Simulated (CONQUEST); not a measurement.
## MgS3 under changes of volume

One of the cells (18.721 Å³/atom); the others are scaled copies at fixed shape and fractional positions:

```
S Mg
1.0
     3.66443    0.00000    0.00000
     0.00000    4.23063    0.00000
     0.00000    0.00000    4.83045
S Mg
3 1
Direct
  0.65472 0.50000 0.50000
  0.34525 0.00000 0.00000
  0.55686 0.50000 0.00000
  0.10984 0.00000 0.50000
```

The cell comes from a database or a generator and needn't be the stable form of this composition.

| Quantity | Value |
| --- | --- |
| Program | CONQUEST 1.3 |
| Functional | PBEsol |
| Potentials or basis | PseudoDojo NC PBEsol, DZP, grid of 36 × 40 × 48 points |
| k mesh | 7 × 6 × 6 |
| Occupations | fermi-dirac, width 0.05 eV |
| Spin | no spin polarisation |

```csv
volume (Å³/atom),energy over the lowest point (meV/atom),pressure (GPa)
17.598,?,?
17.973,6.11,3.0
18.347,1.07,1.3
18.721,0.00,-0.4
19.096,2.47,-1.7
19.470,7.78,-2.9
19.845,15.75,-4.0
```

**Question.** What does the run at 17.598 Å³/atom give?

**Answer.** Energy over the lowest point 15.21 meV/atom; pressure 4.8 GPa.

Worked out: A Birch-Murnaghan fit of order 3 (a polynomial in V^(-2/3)) to the other rows has its minimum at 18.64 Å³/atom with B0 = V·E''(V) = 76 GPa and B' = 6.4 at fixed shape and positions, which overstates the stiffness. It gives 15.82 meV/atom at 17.598 Å³/atom, against the run's 15.21, and -dE/dV = 5.2 GPa, against 4.8.

Energies are extrapolated to zero smearing.

Caveats: the real-space grid is too coarse here: the forces don't sum to zero and aren't listed, and the energy moves when atoms move against the grid; the basis of atomic orbitals isn't converged, which shifts pressures, moduli and gaps.

Cost: 7 timed runs behind this (PBEsol equation of state) took 39 to 46 s of wall time each (median 42 s), on one thread of Intel Xeon 6975P-C (Granite Rapids). Launch command: `OMP_NUM_THREADS=1 Conquest`. The hosts were shared with other jobs.
